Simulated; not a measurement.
What is wrong with this input? (SnAu5)

Someone meant to compute SnAu5 with PBEsol, plane waves and PAW and wrote this input.

```yaml
crystal:
  lattice:
    - [2.5459997064, 1.4699336158, 4.77767]
    - [-2.5459997064, 1.4699336158, 4.77767]
    - [0.0, -2.9398672317, 4.77767]
  atoms:
    - { symbol: Sn, position: [0.17365, 0.82635, 0.5] }
    - { symbol: Au, position: [0.6693, 0.6693, 0.6693] }
    - { symbol: Au, position: [0.3307, 0.3307, 0.3307] }
    - { symbol: Au, position: [0.5, 0.17365, 0.82635] }
    - { symbol: Au, position: [0.82635, 0.5, 0.17365] }
    - { symbol: Au, position: [0.0, 0.0, 0.0] }
basis:
  ecutwfc: 420
kpoints:
  mp_grid: { grid: [12, 12, 12] }
hamiltonian:
  xc: pbesol
scf:
  occupations: { method: gaussian, width: 0.1 }
  max_iter: 55
output:
  forces: true
  stress: true
  eigenvalues: true
```

Command:

```bash
dft run input.yaml --threads 1 --pin off --max-ram 2560MiB --backend cpu --events-out ev --progress --plain --runs-dir out
```

Output, shortened (HF is the Harris–Foulkes energy, dr2 the density residual in eV):

```text
Pseudopotential: Sn, paw, valence charge 14, recommended cutoff 420 eV (normal)
Pseudopotential: Au, paw, valence charge 19, recommended cutoff 420 eV (normal)
Crystal: 6 atoms, lattice volume = 107.281 Å³
Basis set: ecut = 420 eV, 2121 PW (Γ), exchange–correlation on 80×80×80 points (8 copies of the dense FFT grid, shifted against one another)
Bands: 66, of which v1, the nominal top of the filled ones, is band 55 counted from 1 (54 counted from 0)
Symmetry: 2 space group operations
Space group: C2 (ITA 5), of the structure as read, at distance tolerance 4.8e-5 Å
k-points: 476 of 1728 (time reversal used)
PAW frozen core: Sn, regenerated for the run's functional, and the local potential with it (the file was generated under x = pbe(κ = 0.804, μ = 0.2195), c = pbe(β = 0.0667))
PAW frozen core: Au, regenerated for the run's functional, and the local potential with it (the file was generated under x = pbe(κ = 0.804, μ = 0.2195), c = pbe(β = 0.0667))
Initial density: superposition of atomic densities, corrected by the library's trained network
SCF iter   1: HF=-70985.588638 eV  Δρ=5.33e-3  dr2=2.36e-2
SCF iter   2: HF=-70985.584193 eV  Δρ=2.53e-3  dr2=4.68e-3
SCF iter   3: HF=-70985.583093 eV  Δρ=5.57e-4  dr2=3.09e-4
SCF iter   4: HF=-70985.583057 eV  Δρ=1.13e-4  dr2=3.55e-5
SCF iter   5: HF=-70985.583042 eV  Δρ=4.19e-5  dr2=3.93e-6
SCF iter   6: HF=-70985.583041 eV  Δρ=1.43e-5  dr2=2.43e-7
SCF iter   7: F=-70985.583041 eV  HF=-70985.583041 eV  Δρ=3.84e-6  dr2=2.18e-8
SCF 1 converged in 7 iterations: F = -70985.583041 eV  dr2 = 2.18e-8
SCF converged after 7 iterations
Free energy (F): -70985.583041 eV
E sigma→0 (E₀):  -70985.578392 eV
Entropy (-TS):   -0.009299 eV (-1.550 meV/atom)
Fermi energy:    19.305284 eV
--- Forces (eV/Å), atoms counted from 1 ---
  atom   1  Sn    -0.16980116     0.00000000     0.00000000
  atom   2  Au     0.06224301    -0.08192488    -0.02110449
  atom   3  Au     0.06224301     0.08192488     0.02110449
  atom   4  Au     0.07203536    -0.16540912    -0.10917831
  atom   5  Au     0.07203536     0.16540912     0.10917831
  atom   6  Au    -0.09875131     0.00000000     0.00000000
--- Stress (GPa, compression-positive) ---
        0.028880       0.000000       0.000000
        0.000000      -0.112976      -0.077699
        0.000000      -0.077699      -0.027737
  P = ⅓ Tr σ = -0.0373 GPa (-0.373 kbar)
```

Question: Which fault does the input hold?
A. One k-point for a metal
B. Lattice vectors converted from bohr twice
C. Starting moments far too small
D. A charge on a gapped cell under fixed occupations
E. Two atoms' positions swapped

Answer: E. Two unlike atoms sit on each other's sites. The cure is the atoms on their own sites.

Fix (which also takes the iteration limit of the reference run):

```diff
 crystal:
   atoms:
-    - { symbol: Sn, position: [0.17365, 0.82635, 0.5] }
+    - { symbol: Sn, position: [0.0, 0.0, 0.0] }
-    - { symbol: Au, position: [0.0, 0.0, 0.0] }
+    - { symbol: Au, position: [0.17365, 0.82635, 0.5] }
 scf:
-  max_iter: 55
```

Result of the mended run: a pressure of -0.03 GPa, no gap. The faulty run's energy lay 3.25 meV per atom higher.

Time of the mended run: 3.7 min on 1 thread of AMD EPYC 7R43 64-Core Processor (Zen 3) (shared host), peak memory 1.1 GiB.